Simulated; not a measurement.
Mo$_{2}$N (I4_1/amd)

Computed with DFT PBE, scalar-relativistic, plane waves, PAW.

Cutoff 420 eV; k points 12×12×12 on the computed 6-atom cell (Γ-centred); Gaussian smearing, width 0.10 eV; no spin polarisation.

The structure is relaxed at this level of theory with its symmetry kept. Whether it is the stable form of this composition wasn't checked.

Symmetry: I4_1/amd, No. 141, tetragonal system. The conventional cell has a = 4.253 Å, b = 4.253 Å, c = 8.029 Å, α = 90.00°, β = 90.00°, γ = 90.00°. Mo (site symmetry 2mm) is surrounded by 3 N at 2.09 to 2.13 Å. N (site symmetry -4m2) has 6 Mo at 2.09 to 2.13 Å as nearest neighbours.

* Volume per atom: 12.11 Å³
* Formation energy from the elements' standard states (uncorrected): -0.265 eV/atom
* Kohn–Sham band gap: none (metal)
* Density of states at the Fermi level: 4.72 states/eV per cell
* Löwdin character within 0.5 eV of the Fermi level: Mo 4d 89 %
* Bulk modulus: 290 GPa
* Its pressure derivative: 4.7
* Bader charges (e): Mo (4 in the cell) 0.76, N (2 in the cell) -1.52

A ferromagnetic start lost its moments in a first run, so spin was left out; other magnetic orders weren't tried.

Time and hardware: 11 of the runs behind this took 3.3 s to 4.3 min of wall time each (median 2.1 min), on one thread of Arm Neoverse V1 (where recorded). Of these: PBE fixed-volume relaxation (7 runs), 1.9 to 2.3 min each; PBE cell relaxation, 4.3 min. This isn't a like-for-like benchmark. Some hosts were shared with other jobs. The program was a development build.
